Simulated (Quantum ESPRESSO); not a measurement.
The system is CoPd.

```
CELL_PARAMETERS angstrom
1.34593 0.77707 4.29392
-1.34593 0.77707 4.29392
0.00000 -1.55415 4.29392
ATOMIC_POSITIONS crystal
Pd 0.50000 0.50000 0.50000
Co 0.00000 0.00000 0.00000
```

The cell comes from a database or a generator and needn't be the stable form of this composition.

| Quantity | Value |
| --- | --- |
| Program | Quantum ESPRESSO 7.5 |
| Task | single point |
| Functional | PBEsol |
| Potentials or basis | GBRV 1.5 PBEsol |
| Cutoff | 762 eV |
| Density cutoff | 6095 eV |
| k mesh | 11 × 11 × 11 |
| Occupations | fermi-dirac, width 0.05 eV |
| Spin | collinear spin, ferromagnetic start |
| Starting moments | [0.0, 2.0] μB |

On this cell: pressure -9.6 GPa; largest force under 0.003 eV/Å; net moment 2.20 μB per cell; site moments Pd +0.29; Co +2.01 μB; band gap on the k mesh none (metal or under the smearing width).

The same run follows on a disturbed copy (atoms moved at random, drawn with an rms of 0.05 Å):

```xyz
2
Lattice="1.3459 0.7771 4.2939 -1.3459 0.7771 4.2939 0.0000 -1.5541 4.2939" Properties=species:S:1:pos:R:3 pbc="T T T"
Pd   -0.0210   -0.0392    6.4278
Co   -0.0276   -0.0229   -0.0307
```

What changes?

The energy (extrapolated to zero smearing) moves by +0.7 meV/atom; pressure -9.5 GPa; largest force 0.124 eV/Å; net moment 2.20 μB per cell; site moments Pd +0.29; Co +2.01 μB; band gap on the k mesh none (metal or under the smearing width).

Forces in eV/Å, atoms in the order of the input:
```
Pd  -0.011  0.027 -0.120
Co   0.011 -0.027  0.120
```

Stress tensor (GPa, compression positive):
```
-9.89 -0.01  0.02
-0.01 -9.92 -0.02
 0.02 -0.02 -8.79
```

Time and hardware: of two timed runs behind this (PBEsol single point; inputs of 2 atoms), the shorter took 4.4 min of wall time and the longer 19 min, on 2 MPI ranks of Arm Neoverse V2. Launch command of the longer: `OMP_NUM_THREADS=1 mpirun -n 2 pw.x -nk 2 -in pw.in > pw.out`. The hosts were shared with other jobs, which can slow a run.
